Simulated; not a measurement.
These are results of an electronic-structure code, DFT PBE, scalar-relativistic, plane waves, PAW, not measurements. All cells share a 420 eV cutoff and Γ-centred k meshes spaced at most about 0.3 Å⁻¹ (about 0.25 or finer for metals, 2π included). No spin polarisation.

Temperature and zero-point effects are left out.

Compare these two cells of Si₂Mo, each relaxed at this level.

A.

Space group I4/mmm (No. 139). a = 3.217 Å, b = 3.217 Å, c = 7.873 Å, α = 90.00°, β = 90.00°, γ = 90.00°
| atom | site | symmetry | x | y | z |
| --- | --- | --- | --- | --- | --- |
| Si | 4e | 4mm | 0.0000 | 0.0000 | 0.3351 |
| Mo | 2a | 4/mmm | 0.0000 | 0.0000 | 0.0000 |

B.

Space group P6_222 (No. 180). a = 4.613 Å, b = 4.613 Å, c = 6.609 Å, α = 90.00°, β = 90.00°, γ = 120.00°
```
atom  site  symmetry       x       y       z
  Si    6j       ..2  0.1640  0.8360  0.8333
  Mo    3d       222  0.5000  0.0000  0.5000
```

Question: Which would you expect to be lower, and how large is the difference?

Answer: A is lower, by 27 meV/atom. A has space group I4/mmm (No. 139), 13.6 Å³/atom and no gap on its mesh; B has space group P6_222 (No. 180), 13.5 Å³/atom and a gap of 0.06 eV. Counting Si atoms around Mo (those within 1.25 times the shortest such distance or 1.15 times the sum of covalent radii), A and B both have Mo 10. Origin: A, reached from a cell as deposited in COD, among other starts; B, reached from a Materials Project cell. Checks on A: no imaginary mode at Γ (other wave vectors untested).

For metals, differences of a few meV/atom aren't resolved.

The tetragonal cell lies below the hexagonal one by 27 meV/atom, in line with the C11b structure being the stable form of MoSi₂ and C40 a metastable one, known mainly from thin films. The gap between them is modest because both structures stack nearly the same close-packed MoSi₂ layers in different sequences. This keeps ten Si atoms around each Mo and leaves the volumes almost equal, so the preference probably comes from how Mo d and Si p states hybridise between layers rather than from packing density.

The electronic structure responds more visibly to the stacking. The C40 arrangement separates filled bonding states from empty ones at this electron count, as in semiconducting CrSi₂, yet it is still the higher in energy, so opening a gap does not by itself decide the order. A gap of 0.06 eV is too small to establish B as a semiconductor, since bands may still overlap between the sampled k points. No vibrational check is reported for B, so its being a true local minimum remains open.
